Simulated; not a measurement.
# Te2Pt (Moncheite) (P-3m1): notebook, part 2 of 2

## Step 3: Relaxation of cell and atoms, revPBE

Contents of input.yaml:

```yaml
crystal:
  lattice:
    - [4.01, 0.0, 0.0]
    - [-2.005, 3.4727618692, 0.0]
    - [0.0, 0.0, 5.201]
  atoms:
    - { symbol: Pt, position: [0.0, 0.0, 0.0] }
    - { symbol: Te, position: [0.6666666667, 0.3333333333, 0.75] }
    - { symbol: Te, position: [0.3333333333, 0.6666666667, 0.25] }
hamiltonian:
  xc: revpbe
  pseudopotentials: { kind: paw }
kpoints:
  mp_grid: { grid: [8, 8, 5] }
scf:
  occupations: { method: fermi_dirac, width: 0.05 }
output:
  forces: true
  stress: true
relax:
  f_tol: 0.01
  max_steps: 40
  cell: { stress_tol: 0.05 }
```

Potentials or basis: built-in PAW.

Command:

```sh
> dft run input.yaml --threads 2 --pin off --max-ram 5632MiB --backend cpu --events-out ev --progress --plain --runs-dir out
```

What it wrote:

```text
Warning: RAYON_NUM_THREADS=2 ignored (pool sized by the plan → 2); use --threads N
Engine: dft, x86_64-unknown-linux-gnu
Pseudopotentials: kind: paw
Pseudopotential: Pt, paw, valence charge 18, recommended cutoff 420 eV (normal), Pt.paw
Pseudopotential: Te, paw, valence charge 16, recommended cutoff 420 eV (normal), Te.paw
Functional definition: revPBE
  parameter kappa = 1.245
  parameter beta = 0.06672455060314922
  exchange = pbe_x(kappa = kappa, mu = beta*pi^2/3)
  correlation = pbe_c(beta = beta)
Crystal: 3 atoms, lattice volume = 72.428 Å³
Basis set: ecut = 420 eV, 1409 PW (Γ), exchange–correlation on 54×54×72 points (8 copies of the dense FFT grid, shifted against one another)
Bands: 30, of which v1, the nominal top of the filled ones, is band 25 counted from 1 (24 counted from 0)
Symmetry: 12 space group operations
Space group: P-3m1 (ITA 164), of the structure as read, at distance tolerance 4.2e-5 Å
k-points: 40 of 320
Non-local potential: Pt, projectors of the file, l = 0: 3, l = 1: 2, l = 2: 2, l = 3: 1
Non-local potential: Te, projectors of the file, l = 0: 2, l = 1: 2, l = 2: 2, l = 3: 2
PAW form: soft (Blöchl's): semilocal exchange-correlation on the pseudo side does not see the compensation charge
PAW frozen core: Pt, regenerated for the run's functional, and the local potential with it (the file was generated under x = pbe(κ = 0.804, μ = 0.2195149727645171), c = pbe(β = 0.06672455060314922))
PAW frozen core: Te, regenerated for the run's functional, and the local potential with it (the file was generated under x = pbe(κ = 0.804, μ = 0.2195149727645171), c = pbe(β = 0.06672455060314922))
PAW one-centre angular grid: Pt, 590 points (default); XC on 64 Gauss nodes
PAW one-centre angular grid: Te, 590 points (default); XC on 64 Gauss nodes
Initial density: superposition of atomic densities (neutral atoms: chi_scale 0, normalization atom), corrected by the library's trained network
Initial wavefunctions: pseudopotential atomic-orbital guess
Functional: x = revpbe(κ = 1.245, μ = 0.2195149727645171), c = pbe(β = 0.06672455060314922)
SCF iter   1: F=—  HF=-26506.283149 eV  |F-HF|=—  |Δ(HF+E_count)|=         —  Δρ=2.06e-3  dr2=4.34e-3  ethr=1.77e-3  ⟨swp⟩=6.5  Hψ=5265  notcnv=0
preconditioner: auto → LDOS  [metal: Δε(μ)=0.050 eV  Ē_g=9.199 eV  σ=0.050 eV  W_gap=0.23  n_scr=22 (ndim 8)  ℏωp=20.5 eV  f_vac=0.015  D(μ)=1.67/eV (n_scr^D=8)  β→1.0]
SCF iter   2: F=—  HF=-26506.284435 eV  |F-HF|=—  |Δ(HF+E_count)|=   1.29e-3  Δρ=1.67e-3  dr2=3.25e-3  ethr=8.67e-6  ⟨swp⟩=2.0  Hψ=2557  notcnv=0  defer=5
SCF iter   3: F=—  HF=-26506.283419 eV  |F-HF|=—  |Δ(HF+E_count)|=   1.02e-3  Δρ=3.19e-4  dr2=1.08e-4  ethr=6.50e-6  ⟨swp⟩=2.0  Hψ=2101  notcnv=0  defer=5
SCF iter   4: F=—  HF=-26506.283444 eV  |F-HF|=—  |Δ(HF+E_count)|=   2.51e-5  Δρ=7.45e-5  dr2=3.68e-6  ethr=2.17e-7  ⟨swp⟩=2.0  Hψ=2037  notcnv=0  defer=5
[... 97 lines left out ...]
SCF 9 converged in 7 iterations: F = -26506.496364 eV  dr2 = 6.45e-12
relax step   9: F+E_penalty+E_count = -26506.49636403 eV  Δ(F+E_penalty+E_count) = -2.049e-3 eV  max|allowed force component| = 1.546e-3 eV/Å  Δτ_max = 0.0000 Å  P = -0.000 GPa  Ω = 81.289 Å³  stress off target by 2.93e-2 GPa  SCF on the basis re-selected at this cell (its energy is not comparable with the rows above)  (7 SCF iters)
basis re-selected at this cell: Δ(F+E_penalty+E_count) = -2.049e-3 eV, ΔP = +0.003 GPa vs the last step (what re-selecting the basis moved, of the pressure what is left beyond the Pulay correction that the steps carried, after the strain that the cell walked since its last selection, with what the two solves' SCF thresholds leave and, on support functions, any second-order correction that the steps lacked; it is no measure of the basis error at this ecutwfc). The dense FFT grid was sized anew with the basis: this SCF ran on 30×30×40 points, the steps before it on 27×27×36, so part of this shift can come from that change (see relax.cell in the input reference). This SCF's stress stands 2.93e-2 GPa from its target on what of the cell is left free (relax.cell.stress_tol is 5.00e-2 GPa) and its largest allowed force component is 1.55e-3 eV/Å (relax.f_tol is 1.00e-2 eV/Å): within both
SCF converged after 7 iterations
Free energy (F): -26506.496364 eV
Harris-Foulkes:  -26506.496364 eV  (|F-HF|=7.28e-12)
Internal energy: -26506.486792 eV  (E = F + TS)
E sigma→0 (E₀):  -26506.491578 eV
Entropy (-TS):   -0.009572 eV (-3.191 meV/atom)
Fermi energy:    12.044943 eV
--- Per-component energies (eV) ---
  E_band       = -778.181704
  E_kinetic    = 997.473794
  E_local      = -4990.329240  (includes V_loc(G=0)·N_el)
  E_nonlocal   = -423.526070
  E_hartree    = 2598.067339
  E_xc         = -510.482775
  E_vxc        = -510.494233  (∫ρ·V_xc dr)
  E_paw        = -18801.161933  (= ΣΔE_a)
  E_vpaw       = -1047.440691  (= ΣTr[D̂ρ^β])
  E_aug_tail   = -0.000148  (compensation charges beyond the density's cutoff)
  E_ewald      = -5376.445104
  E_core_change = -0.082655  (= ΣΔE_core)
  E_smearing   = -0.009572  (= −TS)
  E_closure    = 0.000000  (closes the sum)
  Σ components = -26506.496364   (vs F -26506.496364, Δ=0.00e0)
--- Forces (eV/Å), atoms counted from 1 ---
  atom   1  Pt     0.00000000     0.00000000     0.00000000
  atom   2  Te    -0.00000000    -0.00000000     0.00154642
  atom   3  Te    -0.00000000     0.00000000    -0.00154642
  max |Σ_I F_I| component: 2.17e-19 eV/Å
--- Stress (GPa, compression-positive) ---
       -0.014837      -0.000000      -0.000000
       -0.000000      -0.014837       0.000000
        0.000000       0.000000       0.029331
  P = ⅓ Tr σ = -0.0001 GPa (-0.001 kbar)
--- Relaxed structure (8 steps of the walk, 7 accepted, 1 SCFs on fresh bases) ---
  F+E_penalty+E_count = -26506.49636403 eV   max|allowed force component| = 1.546e-3 eV/Å   (the final SCF, on the basis selected at the relaxed cell)
  cell:  # Å, volume = 81.2885 Å³
    - [4.101367265767761, 3.952478647965982e-32, 1.51307670259907e-32]
    - [-2.0506836328838807, 3.5518882424048046, 1.2295679908293045e-17]
    - [1.2015133487999564e-34, 1.841468940627035e-17, 5.580090302861615]
  atoms:
    - { symbol: Pt, position: [-7.066667496758595e-35, 8.087648797588294e-36, 0.0] }
    - { symbol: Te, position: [0.6666666666666666, 0.33333333333333326, 0.7549772075520994] }
    - { symbol: Te, position: [0.33333333333333326, 0.6666666666666665, 0.24502279244790057] }
```

Run time: 9.5 s. Hardware: 2 threads of AMD EPYC 9R14 (Zen 4), shared host; peak memory 0.49 GiB.

What came out:

```
Free energy                            : -26506.4964 eV
Relaxed volume                         : 27.10 Å³/atom
Relaxed cell                           : a = 4.101 Å, b = 4.101 Å, c = 5.580 Å, α = 90.00°, β = 90.00°, γ = 120.00°
Space group after relaxing (to 0.05 Å) : P-3m1 (No. 164)
Energy gained by relaxing              : 71.0 meV/atom
Ionic steps                            : 8
Pressure after relaxing                : 0.0 GPa
```

Step by step:
```tsv
step	energy change (eV)	largest force (eV/Å)	volume (Å³)
1	0.0000	1.0471	72.43
2	-0.1938	0.0781	77.32
3	-0.1982	0.0878	77.85
4	-0.2075	0.0946	80.52
5	-0.2107	0.0367	81.08
6	-0.2109	0.0013	81.15
7	-0.2109	0.0012	81.29
8	-0.2129	0.0015	81.29
```

Final structure:
```xyz
3
Lattice="4.1014 0.0000 0.0000 -2.0507 3.5519 0.0000 0.0000 0.0000 5.5801" Properties=species:S:1:pos:R:3 pbc="T T T"
Pt    0.0000    0.0000    0.0000
Te    2.0507    1.1840    4.2128
Te    0.0000    2.3679    1.3672
```

Caveat: the plane-wave basis is chosen anew once the cell has moved, so the energies of steps on either side of that aren't comparable; the volume moved by +12 % from the deposited cell, more than functionals usually miss; the PAW data sets come from PBE, with cores solved anew for the run's functional, which leaves a small shift of forces and pressure. Zero-point motion and thermal expansion aren't in these numbers.
